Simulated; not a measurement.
ZrRu: checking dH/dP = V

All numbers below come from DFT PBE, scalar-relativistic, plane waves, PAW. Run with 420 eV cutoff, 14×14×14 k-mesh, Gaussian smearing of 0.10 eV, no spin polarisation.

Reference structure (relaxed):

```yaml
crystal:
  lattice:
    - [3.27014, 0.00000, 0.00000]
    - [0.00000, 3.27014, 0.00000]
    - [0.00000, 0.00000, 3.27014]
  atoms:
    - { symbol: Zr, position: [0.50000, 0.50000, 0.50000] }
    - { symbol: Ru, position: [0.00000, 0.00000, 0.00000] }
```

Cell and atoms were relaxed at each target pressure within the start's symmetry (Pm-3m), at zero temperature; other phases can be more stable under pressure. H = E + PV with P the target; E is the free energy at the smearing used, whose derivative the pressure is, per atom and counted from zero pressure.

| P (GPa) | V (Å³/atom) | E − E0 (meV) | H − H0 (meV) |
| --- | --- | --- | --- |
| 0 | 17.485 | 0.0 | 0.0 |
| 1 | 17.391 | 0.3 | 108.8 |
| 4 | 17.118 | 4.5 | 431.9 |
| 12 | 16.493 | 35.3 | 1270.6 |
| 25 | 15.671 | 128.8 | 2574.1 |
| 50 | 14.509 | 395.4 | 4923.2 |
| 90 | 13.226 | 945.3 | 8375.0 |

Q: Thermodynamics gives dH/dP = V along a relaxed path. Integrate V over P by the trapezoid rule and compare with the computed enthalpies.

A: With 1 eV/Å³ = 160.22 GPa, each step adds the mean volume times ΔP / 160.22:
```tsv
P (GPa)	∫V dP (meV)	H − H0 (meV)	difference (meV)
1	108.8	108.8	0.0
4	431.9	431.9	0.0
12	1271.0	1270.6	0.4
25	2575.9	2574.1	1.8
50	4930.5	4923.2	7.3
90	8392.6	8375.0	17.7
```

V(P) curves upward, so the trapezoid rule runs high; integrating a smooth curve through the same points puts that excess at about 17.6 meV at 90 GPa, against the 17.7 meV found.

Q: At 90 GPa, how much of the enthalpy change is stored energy and how much is the PV term?

A: E rises by 945 meV/atom and PV is 90 × 13.226 / 160.22 = 7430 meV/atom, so PV makes 89 % of ΔH. So between rival structures at high pressure a small difference in volume can outweigh the difference in energy: 1 % of this volume is worth 74.3 meV/atom at this pressure.

Q: What bulk modulus do the lowest pressures give?

A: From the pressures that the runs reached, -1.01 GPa (17.583 Å³) and 0.99 GPa (17.391 Å³), B = −ΔP/Δln V = 2.00 / 0.0110 = 182 GPa, a mean over that range.

Time and hardware: 8 of the runs behind this (inputs of 2 atoms) took 10 to 20 s of wall time each (median 19 s), on one thread of Intel Xeon 6975P-C (Granite Rapids), where recorded. Of these: PBE cell relaxation, 13 s. Launch command of the longest: `dft run input.yaml --threads 1 --pin off --max-ram 1331MiB --backend cpu --events-out ev --progress --plain --runs-dir out`. Some hosts were shared with other jobs. The program was a development build.
